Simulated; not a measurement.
The system is SmH3.

```xyz
4
Lattice="0.0000 2.6589 2.6589 2.6589 0.0000 2.6589 2.6589 2.6589 0.0000" Properties=species:S:1:pos:R:3 pbc="T T T"
Sm   -0.0014   -0.0396    0.0166
H     2.6322    2.6710    2.6265
H     4.0465    4.0078    3.9361
H     1.2883    1.2920    1.3249
```

The cell comes from a database or a generator and needn't be the stable form of this composition.

The cell isn't the ideal one: atoms moved at random, drawn with an rms of 0.05 Å.

Below is the output of the program for this cell. Logs are shortened: lines on timing, memory, paths and dates and some standing lists are left out, and cuts for length are marked.

```text
Warning: where this run starts from atoms, the 4f shell of Sm (site 0, from 0) starts with a moment of 5.22 μB, by Hund's first rule and in the place of the 5.00 μB that the deck gives it, the electrons of either spin spread evenly over its orbitals. The first iterations hold it so, then one of them chooses the order of the orbitals in the run's own bands; that SCF has its whole band count from the start. To start from spheres of the given moment, with no order chosen, type scf.initial_density.shell_occupations: []
Warning: RAYON_NUM_THREADS=2 ignored (pool sized by the plan → 2); use --threads N
band count auto-derived: 17 (N_el = 19.0; filled up to band 10; 16 by the electrons, moments and atoms)
Engine: dft, aarch64-unknown-linux-gnu
Pseudopotentials: kind: paw
Pseudopotential: Sm, paw, valence charge 16, recommended cutoff 420 eV (normal), Sm.paw
Pseudopotential: H, paw, valence charge 1, recommended cutoff 420 eV (normal), H.paw
Functional definition: PBE
  parameter kappa = 0.804
  parameter beta = 0.06672455060314922
  exchange = pbe_x(kappa = kappa, mu = beta*pi^2/3)
  correlation = pbe_c(beta = beta)
Crystal: 4 atoms, lattice volume = 37.594 Å³
Basis set: ecut = 420 eV, 725 PW (Γ), exchange–correlation on 54×54×54 points (8 copies of the dense FFT grid, shifted against one another)
Bands: 17, of which v1, the nominal top of the filled ones, is band 10 counted from 1 (9 counted from 0)
Symmetry: 1 space group operations
Space group: P1 (ITA 1), of the structure as read, at distance tolerance 3.3e-5 Å
Magnetic group: BNS 1.1 (UNI 1), of the structure as read, at distance tolerance 3.3e-5 Å
k-points: 365 of 729 (time reversal used)
Non-local potential: Sm, projectors of the file, l = 0: 3, l = 1: 2, l = 2: 2, l = 3: 3
Non-local potential: H, projectors of the file, l = 0: 2, l = 1: 1
PAW form: soft (Blöchl's): semilocal exchange-correlation on the pseudo side does not see the compensation charge
PAW one-centre angular grid: Sm, 590 points (default); XC on 64 Gauss nodes
PAW one-centre angular grid: H, 110 points (default); XC on 64 Gauss nodes
Initial density: superposition of atomic densities (chi_scale 0.1, normalization cell, long waves kept (reshape's long-wave potential 0.00 eV rms))
Initial wavefunctions: pseudopotential atomic-orbital guess
Functional: x = pbe(κ = 0.804, μ = 0.2195149727645171), c = pbe(β = 0.06672455060314922)
SCF iter   1: F=—  HF=-8294.119534 eV  |F-HF|=—  |Δ(HF+E_count)|=         —  Δρ=3.73e-2 (↑3.63e-2 ↓3.73e-2)  dr2=1.86e0  dr2_m=2.02e-2  M=5.089 μB ∫|m|=5.252 μB  β_m=0.30  ethr=3.10e-3  ⟨swp⟩=5.4  Hψ=53373  notcnv=0
preconditioner: auto → Kerker (q_TF=auto, 2.435 Å⁻¹)  [metal: Δε(μ)=0.000 eV  Ē_g=11.168 eV  σ=0.050 eV  W_gap=0.00  n_scr=14 (ndim 8)  ℏωp=25.0 eV  f_vac=0.000  D(μ)=14.39/eV (n_scr^D=338)]
spin=Collinear: Kerker preconditioning applied to the charge; magnetization (m = ρ↑ − ρ↓) channel mixes plain (no charge-response kernel on spin).
[... 24 lines left out ...]
Per-site moments (μB) at R_I (Å): [(5.070316744503594, 0.9342543134766317), (-0.06430798042987605, 0.9234637742118087), (-0.03990885834319503, 0.9234637742118087), (-0.03987816762050431, 0.9280133213137464)]
Free energy (F): -8293.864683 eV
Harris-Foulkes:  -8293.864683 eV  (|F-HF|=4.00e-9)
Internal energy: -8293.818519 eV  (E = F + TS)
E sigma→0 (E₀):  -8293.841601 eV
Entropy (-TS):   -0.046164 eV (-11.541 meV/atom)
Fermi energy:    10.352557 eV
--- Per-component energies (eV) ---
  E_band       = -9.537691
  E_kinetic    = 382.465062
  E_local      = -1472.762929  (includes V_loc(G=0)·N_el)
  E_nonlocal   = 389.165872
  E_hartree    = 565.952002
  E_xc         = -207.876446
  E_vxc        = -233.389641  (∫ρ·V_xc dr)
  E_paw        = -6219.255505  (= ΣΔE_a)
  E_vpaw       = -206.913800  (= ΣTr[D̂ρ^β])
  E_aug_tail   = -0.003322  (compensation charges beyond the density's cutoff)
  E_ewald      = -1731.503253
  E_smearing   = -0.046164  (= −TS)
  E_closure    = 0.000000  (closes the sum)
  Σ components = -8293.864683   (vs F -8293.864683, Δ=0.00e0)
--- Forces (eV/Å), atoms counted from 1 ---
  atom   1  Sm     0.02757065     0.13882213    -0.22495783
  atom   2  H      0.03702943    -0.02838770     0.01020197
  atom   3  H     -0.21031978    -0.15218062     0.18541201
  atom   4  H      0.14572124     0.04174506     0.02934486
  max |Σ_I F_I| component: 1.54e-6 eV/Å
--- Stress (GPa, compression-positive) ---
        0.760828      -0.397321       0.498834
       -0.397335       0.864540       0.847492
        0.498892       0.847540       0.853241
  P = ⅓ Tr σ = 0.8262 GPa (8.262 kbar)
--- Band table (eV; the first three rows and the last of 730) ---
  k-point 0 ↑: bands = ["-29.1640", "-8.2981", "-8.2955", "-8.2881", "2.8801", "8.6784", "9.8500", "9.8634", "9.8652", "10.0297", "10.0945", "10.1060", "12.1010", "12.4898", "12.5942", "12.6996", "13.0661"]
  k-point 1 ↑: bands = ["-29.1560", "-8.3942", "-8.3092", "-8.3065", "3.1661", "8.4413", "9.8336", "9.8362", "9.8515", "9.9459", "10.1081", "10.1188", "11.2839", "12.5311", "12.7467", "12.8048", "14.2533"]
  k-point 2 ↑: bands = ["-29.1357", "-8.6495", "-8.3373", "-8.3343", "3.9091", "7.9275", "9.6665", "9.7742", "9.7777", "9.8530", "10.1455", "10.1557", "10.7212", "12.1975", "12.9099", "12.9413", "14.9053"]
  k-point 364 ↓: bands = ["-26.7114", "-7.5053", "-6.6982", "-6.6014", "5.9710", "7.1550", "9.3988", "13.1091", "13.1714", "13.5192", "13.6403", "13.7039", "13.8516", "13.9205", "14.1771", "15.0270", "17.3522"]
```

Question: What input gives this log?

Answer: Single point with PBE, collinear spin, ferromagnetic start. The files as run (others can give the same):

input.yaml
```yaml
crystal:
  lattice:
    - [0.0, 2.65887029, 2.65887029]
    - [2.65887029, 0.0, 2.65887029]
    - [2.65887029, 2.65887029, 0.0]
  atoms:
    - { symbol: Sm, position: [-0.004072, 0.01031, -0.010832], spin: 5.0 }
    - { symbol: H, position: [0.501212, 0.486631, 0.503351] }
    - { symbol: H, position: [0.732887, 0.747469, 0.774432] }
    - { symbol: H, position: [0.249847, 0.248449, 0.236069] }
hamiltonian:
  xc: pbe
  pseudopotentials: { kind: paw }
magnetization:
  spin_polarized: true
kpoints:
  mp_grid: { grid: [9, 9, 9] }
scf:
  occupations: { method: fermi_dirac, width: 0.05 }
output:
  forces: true
  stress: true
  eigenvalues: true
```

Potentials or basis: built-in PAW.
Launch:
```sh
$ dft run input.yaml --threads 2 --pin off --max-ram 5120MiB --backend cpu --events-out ev --progress --plain --runs-dir out
```

Caveat: the magnetic or orbital state may not be the lowest; spin-orbit coupling is left out, which moves the levels of the heavy elements; without U or exact exchange the f levels are misplaced, which can close gaps and shift moments and volumes.

Run time: the PBE single point behind this (4 atoms in its input) took 47 s on 2 threads of Arm Neoverse V2, with a peak memory of 0.66 GiB. The host was shared, so the time is rough. The program was a development build.
